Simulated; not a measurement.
Crystal: PbO (Litharge).

```xyz
4
Lattice="3.9900 0.0000 0.0000 0.0000 3.9900 0.0000 0.0000 0.0000 5.0100" Properties=species:S:1:pos:R:3 pbc="T T T"
Pb    1.9950    0.0000    3.8076
Pb    0.0000    1.9950    1.2024
O     1.9950    1.9950    0.0000
O     0.0000    0.0000    0.0000
```

A run of the program on this cell left the log below. Logs are shortened: lines on timing, memory, paths and dates and some standing lists are left out, and cuts for length are marked.

```text
Warning: output.stress: scf.convergence.dr2_threshold = 1e-7 eV (the SCF's general default) is looser than the 4e-10 eV advised for a printed stress (1e-10 eV for each atom of the cell: 4). What an SCF threshold leaves in a stress goes as its square root, and in the free energy as the threshold itself, and one threshold admits the most on a small cell: of the crystals measured, under no hybrid functional and no lock of the moments, on runs that ended without the residual-converged pass, on stresses that held no estimate of that error, the worst erred by over 100 MPa in a component at 1e-7 eV an atom and by under 5 at 1e-10. Set scf.convergence.dr2_threshold to 4e-10 eV or tighter. The threshold is an SCF's pass mark: one that does not reach it within its budget of iterations ends unconverged, or closes short of it on a stop that the run arms, and scf.convergence.dr2_threshold's page says what that costs each kind of run
Warning: output.stress: scf.exx.energy_threshold = 1e-6 eV is looser than the 4e-8 eV advised for a stress under a hybrid functional (1e-8 eV for each atom of the cell: 4). Every SCF of the exchange loop can meet its threshold on dr2 while the loop round them stops early: no threshold on dr2 bounds what that leaves in the stress. Set scf.exx.energy_threshold to 4e-8 eV or tighter. The threshold is the loop's pass mark: a loop that does not reach it within its budget of cycles ends unconverged, and scf.exx.energy_threshold's page has the law
Warning: RAYON_NUM_THREADS=2 ignored (pool sized by the plan → 2); use --threads N
Engine: dft, x86_64-unknown-linux-gnu
Pseudopotentials: kind: paw
Pseudopotential: Pb, paw, valence charge 14, recommended cutoff 420 eV (normal), Pb.paw
Pseudopotential: O, paw, valence charge 6, recommended cutoff 420 eV (normal), O.paw
Functional definition: unnamed
  parameter a_1 = 0.15
  parameter omega_1 = 0.2/angstrom
  exchange = pbe_x + (-a_1)*pbe_x_sr(omega_1) + a_1*exact_x_sr(omega_1)
  correlation = pbe_c
Crystal: 4 atoms, lattice volume = 79.760 Å³
Basis set: ecut = 420 eV, 1569 PW (Γ), exchange–correlation on 54×54×72 points (8 copies of the dense FFT grid, shifted against one another)
Bands: 24, of which v1, the nominal top of the filled ones, is band 20 counted from 1 (19 counted from 0)
Symmetry: 16 space group operations
Space group: P4/nmm (ITA 129), of the structure as read, at distance tolerance 4.3e-5 Å
k-points: 12 of 48
Non-local potential: Pb, projectors of the file, l = 0: 2, l = 1: 2, l = 2: 2, l = 3: 2
Non-local potential: O, projectors of the file, l = 0: 2, l = 1: 2, l = 2: 1
PAW form: soft (Blöchl's): semilocal exchange-correlation on the pseudo side does not see the compensation charge
PAW frozen core: Pb, regenerated for the run's functional, and the local potential with it (the file was generated under x = pbe(κ = 0.804, μ = 0.2195149727645171), c = pbe(β = 0.06672455060314922))
[... 48 lines left out ...]
Fermi energy:    8.917309 eV
--- Per-component energies (eV) ---
  E_band       = -145.843369
  E_kinetic    = 928.122809
  E_local      = -3096.596150  (includes V_loc(G=0)·N_el)
  E_nonlocal   = 796.932702
  E_hartree    = 1233.984680
  E_xc         = -516.294784
  E_vxc        = -396.882193  (∫ρ·V_xc dr)
  E_exx        = -61.044919  (= α·E_x^exact, valence–valence)
  E_paw        = -21146.047754  (= ΣΔE_a)
  E_vpaw       = -723.304501  (= ΣTr[D̂ρ^β])
  E_aug_tail   = 0.004805  (compensation charges beyond the density's cutoff)
  E_ewald      = -3090.369968
  E_core_change = 0.371600  (= ΣΔE_core)
  E_smearing   = -0.000000  (= −TS)
  E_closure    = 0.000002  (closes the sum)
  Σ components = -24950.936977   (vs F -24950.936977, Δ=3.64e-12)
--- Forces (eV/Å), atoms counted from 1 ---
  atom   1  Pb     0.00000000     0.00000000     0.40205873
  atom   2  Pb     0.00000000     0.00000000    -0.40205873
  atom   3  O      0.00000000     0.00000000     0.00000000
  atom   4  O      0.00000000     0.00000000     0.00000000
  max |Σ_I F_I| component: 0.00e0 eV/Å
--- Stress (GPa, compression-positive) ---
        0.832272       0.000000       0.000000
        0.000000       0.832272       0.000000
        0.000000       0.000000       0.270466
  P = ⅓ Tr σ = 0.6450 GPa (6.450 kbar)
--- Band table (eV; the first three rows and the last of 12) ---
  k-point 0: bands = ["-11.3438", "-10.7712", "-8.8065", "-8.8065", "-8.7439", "-8.7341", "-8.6473", "-8.5782", "-8.5782", "-8.5700", "-8.5508", "-7.2863", "0.6914", "1.1306", "3.5943", "3.5943", "6.2120", "6.2990", "6.2990", "8.1619", "11.1066", "14.2833", "14.2833", "14.3566"]
  k-point 1: bands = ["-11.3249", "-10.7587", "-8.7709", "-8.7658", "-8.7658", "-8.6969", "-8.6261", "-8.6259", "-8.6259", "-8.5865", "-8.5722", "-7.2742", "-0.6849", "3.2103", "3.7150", "3.7150", "6.1786", "6.2812", "6.2812", "7.4457", "10.7207", "12.8801", "12.8801", "13.2964"]
  k-point 2: bands = ["-11.2182", "-10.8223", "-8.7765", "-8.7759", "-8.7106", "-8.6910", "-8.6629", "-8.5950", "-8.5883", "-8.5753", "-8.4168", "-7.4473", "0.4893", "1.1068", "3.8553", "3.9692", "5.4409", "5.8763", "6.0073", "7.8966", "12.2114", "12.2822", "14.3179", "14.6279"]
  k-point 11: bands = ["-10.9557", "-10.9557", "-8.6847", "-8.6847", "-8.6297", "-8.6297", "-8.6248", "-8.6248", "-8.5821", "-8.5821", "-7.7726", "-7.7726", "-0.3468", "-0.3468", "4.0955", "4.0955", "5.9091", "5.9091", "6.9404", "6.9404", "11.1301", "11.1301", "14.4593", "14.4593"]
```

**Question.** Write the input and the command behind it.

**Answer.** Single point with HSE06 form with a typed share of exact exchange, no spin polarisation. The files as run (others can give the same):

input.yaml
```yaml
crystal:
  lattice:
    - [3.99, 0.0, 0.0]
    - [0.0, 3.99, 0.0]
    - [0.0, 0.0, 5.01]
  atoms:
    - { symbol: Pb, position: [0.5, 0.0, 0.76] }
    - { symbol: Pb, position: [0.0, 0.5, 0.24] }
    - { symbol: O, position: [0.5, 0.5, 0.0] }
    - { symbol: O, position: [0.0, 0.0, 0.0] }
hamiltonian:
  xc: { exchange: pbe, correlation: pbe, exx: { coeff: 0.15, omega: 0.2 } }
  pseudopotentials: { kind: paw }
kpoints:
  mp_grid: { grid: [4, 4, 3] }
scf:
  occupations: { method: fermi_dirac, width: 0.05 }
output:
  forces: true
  stress: true
  eigenvalues: true
```

Potentials or basis: built-in PAW.
Command:
```sh
$ dft run input.yaml --threads 2 --pin off --max-ram 5632MiB --backend cpu --events-out ev --progress --plain --runs-dir out
```

Caveat: odd divisions of the mesh miss points on the zone boundary, where band edges often lie, so the gap on the mesh can be too wide; spin-orbit coupling is left out, which as a rule narrows the gap of such compounds by several tenths of an eV; the PAW data sets come from PBE, with cores solved anew for the run's functional, which leaves a small shift of forces and pressure; the thresholds are loose for stress.

Time and hardware: a run of the calculation behind this (4 atoms in its input) took 9 s (wall time) on 2 threads of AMD EPYC 9R45 (Zen 5), with a peak memory of 1.1 GiB. The host was shared, and the program was a development build.
